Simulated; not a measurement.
FeSe2 (Pa-3) from a database of computed structures, relaxed with r2SCAN. The symmetry is Pa-3 (No. 205, cubic); conventional cell a = 5.770 Å, 16.01 Å³ an atom. Fe has 6 Se at 2.40 Å; Se has 3 Fe at 2.40 Å and 1 Se at 2.45 Å.

3 runs of a PAW code on this cell differ in the functional (and in the settings that go with it). Levels are in eV from each run's valence top; v1 is the last filled band, c1 the first empty one.

Run A, mean stress 0.0 GPa (compression positive):
```
     point     v2     v1    c1    c2
         Γ   0.00   0.00  0.46  1.50
         M  -0.13  -0.13  1.82  1.82
         R  -0.35  -0.35  1.52  1.52
         X  -0.01  -0.01  1.60  1.60
Γ–X (0.85)  -0.03   0.00  1.48  1.60
```

Run B, mean stress +0.1 GPa (compression positive):
```
     point     v2     v1    c1    c2
         Γ   0.00   0.00  1.59  3.20
         M  -0.22  -0.22  3.03  3.03
         R  -0.76  -0.76  3.12  3.12
         X  -0.22  -0.22  2.88  2.88
Γ–X (0.85)  -0.21  -0.21  2.68  3.05
```

Run C, mean stress +0.2 GPa (compression positive):
```
     point     v2     v1    c1    c2
         Γ   0.00   0.00  2.30  3.98
         M  -0.21  -0.21  3.78  3.78
         R  -0.78  -0.78  3.88  3.88
         X  -0.22  -0.22  3.64  3.64
Γ–X (0.85)  -0.22  -0.21  3.43  3.81
```

**Question.** Match the runs to r2SCAN, HSE06, PBE0.

**Answer.** A is r2SCAN, B is HSE06, C is PBE0. In order of the gap: r2SCAN 0.46, HSE06 1.59, PBE0 2.30 eV.

(Simulation; spin polarisation is off.)

Spin-orbit coupling is left out.

The stress of a hybrid is loosely converged in these runs.

Where an edge lies off the special points, it is a point of the mesh or the k point where a search put PBE's edge or least direct gap, reused for the other functionals, whose own edges may lie a little apart.

The meshes of the hybrids are coarse, so their gaps aren't converged to the digits shown.

Wall times with 12 atoms in the input: r2SCAN single point, 31 s; PBE band structure, 31 s; PBE relaxation, 36 s; r2SCAN relaxation, 40 s; HSE06 single point, 4 min; PBE0 single point, 4.1 min. They ran on one NVIDIA H100 GPU, with 2 threads of AMD EPYC 7R13 (Zen 3). Each time covers all that its run computed. The hosts were shared, so the times are rough. The program was a development build.
